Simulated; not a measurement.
The system is LuN.

```
CELL_PARAMETERS angstrom
0.00000 2.38300 2.38300
2.38300 0.00000 2.38300
2.38300 2.38300 0.00000
ATOMIC_POSITIONS crystal
Lu 0.00000 0.00000 0.00000
N 0.50000 0.50000 0.50000
```

* Program: an electronic-structure code
* Task: relaxation of cell and atoms
* Functional: HSEsol
* Potentials or basis: built-in PAW
* Cutoff: 420 eV (not typed: the program's choice for these potentials)
* k mesh: 5 × 5 × 5
* Occupations: fermi-dirac, width 0.05 eV
* Spin: no spin polarisation

At the start: volume 13.53 Å³/atom.

Where does the relaxation end?

It ends after 7 steps and the volume is 13.17 Å³/atom (-2.7 %); space group Fm-3m (No. 225, to 0.05 Å).

The path:
| step | energy change (eV) | largest force (eV/Å) | volume (Å³) |
| --- | --- | --- | --- |
| 1 | 0.0000 | 0.0000 | 27.06 |
| 2 | -0.0065 | 0.0000 | 25.76 |
| 3 | -0.0133 | 0.0000 | 26.36 |
| 4 | -0.0134 | 0.0000 | 26.34 |
| 5 | -0.0121 | 0.0000 | 26.34 |
| 6 | -0.0121 | 0.0000 | 26.33 |
| 7 | -0.0121 | 0.0000 | 26.33 |

Final structure:
```
Lu N
1.0
     0.00000    2.36125    2.36125
     2.36125    0.00000    2.36125
     2.36125    2.36125    0.00000
Lu N
1 1
Cartesian
  0.0000 0.0000 0.0000
  2.3613 2.3613 2.3613
```

Caveat: the k mesh is coarse (spacing up to 0.46 Å⁻¹), so the values aren't converged, least of all with exact exchange; the plane-wave basis is chosen anew once the cell has moved, so the energies of steps on either side of that aren't comparable; the pressure holds a Pulay correction of +0.4 GPa for the finite cutoff; the PAW data sets come from PBE, with cores solved anew for the run's functional, which leaves a small shift of forces and pressure.

Run time: the HSEsol cell relaxation behind this (2 atoms in its input) needed 67 s of wall time on one NVIDIA H100 GPU, with 2 threads of AMD EPYC 7R13 (Zen 3). The host was shared with other jobs. The program was a development build.
